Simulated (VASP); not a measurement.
CuO (Tenorite):

```
Cu O
1.0
     2.34465   -1.71340    0.00000
     2.34465    1.71340    0.00000
    -0.86055    0.00000    5.05944
Cu O
2 2
Cartesian
  0.7420 -0.8457 2.5297
  1.1723 0.8457 0.0000
  1.6421 0.2841 3.8133
  2.0724 -0.2841 1.2836
```

| Property | Result |
| --- | --- |
| Program | VASP 6.6.1 |
| Task | relaxation of cell and atoms |
| Functional | LDA |
| Potentials or basis | VASP PAW LDA potentials, release 64 (Cu, O) |
| Cutoff | 600 eV |
| k mesh | 8 × 8 × 4 |
| Occupations | fermi-dirac, width 0.05 eV |
| Spin | no spin polarisation |

At the start: pressure -8.9 GPa; volume 10.16 Å³/atom.

Problem. Where does the relaxation end?

Solution. Over 34 steps the energy falls by 58.3 meV/atom and the volume is 10.30 Å³/atom (+1.3 %); space group Cccm (No. 66, to 0.05 Å).

The path:
```csv
step,energy change (eV),largest force (eV/Å),pressure (GPa),volume (Å³)
1,0.0000,0.7906,-8.92,40.65
2,-0.0830,0.0400,8.71,37.41
3,-0.1099,0.2992,2.13,38.42
4,-0.1215,0.1895,0.35,38.84
5,-0.1215,0.1848,-0.02,38.83
6,-0.1281,0.1534,0.13,38.96
7,-0.1440,0.0620,0.00,39.34
8,-0.1553,0.2495,0.36,40.06
9,-0.1586,0.2388,0.25,40.14
10,-0.1675,0.2144,-0.09,40.38
11,-0.1820,0.1918,-0.92,40.84
12,-0.1956,0.2572,-2.46,41.68
13,-0.2127,0.1652,-1.06,41.43
14,-0.2231,0.0803,0.77,41.08
15,-0.2234,0.0833,1.31,40.99
16,-0.2278,0.0698,-0.09,41.23
17,-0.2283,0.0899,-0.40,41.30
18,-0.2283,0.0966,-0.66,41.33
19,-0.2298,0.0786,-0.25,41.22
20,-0.2305,0.0751,0.11,41.11
21,-0.2310,0.0396,0.05,41.12
22,-0.2311,0.0326,0.00,41.13
23,-0.2315,0.0132,0.03,41.13
24,-0.2319,0.0311,0.10,41.15
25,-0.2322,0.0217,0.14,41.17
26,-0.2328,0.0143,-0.31,41.24
27,-0.2328,0.0258,-0.17,41.26
28,-0.2328,0.0427,-0.42,41.31
29,-0.2328,0.0320,-0.27,41.28
30,-0.2331,0.0269,-0.10,41.23
31,-0.2332,0.0318,0.01,41.19
32,-0.2331,0.0349,0.45,41.12
33,-0.2332,0.0295,0.17,41.17
34,-0.2334,0.0188,0.10,41.18
```

Final structure:
```
Cu O
1.0
     2.04831   -1.98160    0.15612
     2.04831    1.98160    0.15612
    -0.39413    0.00000    5.04306
Cu O
2 2
Direct
  0.49424 0.99420 0.50178
  0.99420 0.49424 0.00178
  0.49330 0.49526 0.75192
  0.49526 0.49330 0.25192
```

Caveat: the run has no spin polarisation.

Time and hardware: the LDA cell relaxation behind this (4 atoms in its input) took 7.3 min of wall time on 2 MPI ranks of AMD EPYC 9R45 (Zen 5). The command was `mpirun -np 2 vasp_std > vasp.out`. The host was shared with other jobs.
